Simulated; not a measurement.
**⁷⁹Br NMR of the central transition in Li6Br3N**

Cell: a computed structure from the Materials Project (it need not be an observed phase), taken as it stands.

```
Li Br N
1.0
     6.18946    0.00000    0.00000
     0.00000    6.31383    0.00000
    -6.13343    0.00000    8.94421
Li Br N
12 6 2
Direct
  0.29891 0.42941 0.69739
  0.21521 0.83106 0.96450
  0.78479 0.16894 0.03550
  0.21521 0.66894 0.46450
  0.78479 0.33106 0.53550
  0.91399 0.76585 0.07851
  0.70109 0.92941 0.80261
  0.91399 0.73415 0.57851
  0.70109 0.57059 0.30261
  0.29891 0.07059 0.19739
  0.08601 0.23415 0.92149
  0.08601 0.26585 0.42149
  0.24954 0.47939 0.25753
  0.75046 0.52061 0.74247
  0.24954 0.02061 0.75753
  0.75046 0.97939 0.24247
  0.50000 0.50000 0.00000
  0.50000 0.00000 0.50000
  0.00000 0.50000 0.50000
  0.00000 0.00000 0.00000
```

Atoms are numbered from 1 in the order listed; like atoms form one site, named after its first atom.

Method: Kohn–Sham DFT, PBE, plane waves and PAW, scalar-relativistic, 420 eV cutoff, Γ-centred 6×5×3 k-points, Fermi–Dirac smearing 0.02 eV.

⁷⁹Br has I = 3/2 and Q = 308.7 mb (Pyykkö 2018); at 18.8 T its Larmor frequency is ν₀ = 201.2 MHz. Only the quadrupole interaction is simulated: positions count from each site's isotropic chemical shift, and shift anisotropy, dipolar and J coupling are left out.

The Br sites: Br13 (atoms 13, 14, 15, 16; 7 Li at 2.61–3.18 Å; also 1 Li at 3.54 Å); Br17 (atoms 17, 18; 6 Li at 2.62–2.81 Å).

Fitted components of the simulated spectrum:

```
component  |C_Q| (MHz)     η
        A         16.2  0.74
        B         18.5  0.88
```

(1) Which site most likely gives which component?

Answers

(1) By the calculation, A is Br17, B is Br13. Like point charges on the first shell alone (each adding as 1/d³) would put Br17 above Br13: the covalent part of each bond and the atoms beyond the first shell count as well.

The run behind this (20 atoms in its input) took 1.7 min of wall time on one thread of Arm Neoverse N1. The command was `dft run input.yaml --threads 1 --pin off --max-ram 2560MiB --backend cpu --events-out ev --progress --plain --runs-dir out`. The host was shared with other jobs. The program was a development build.
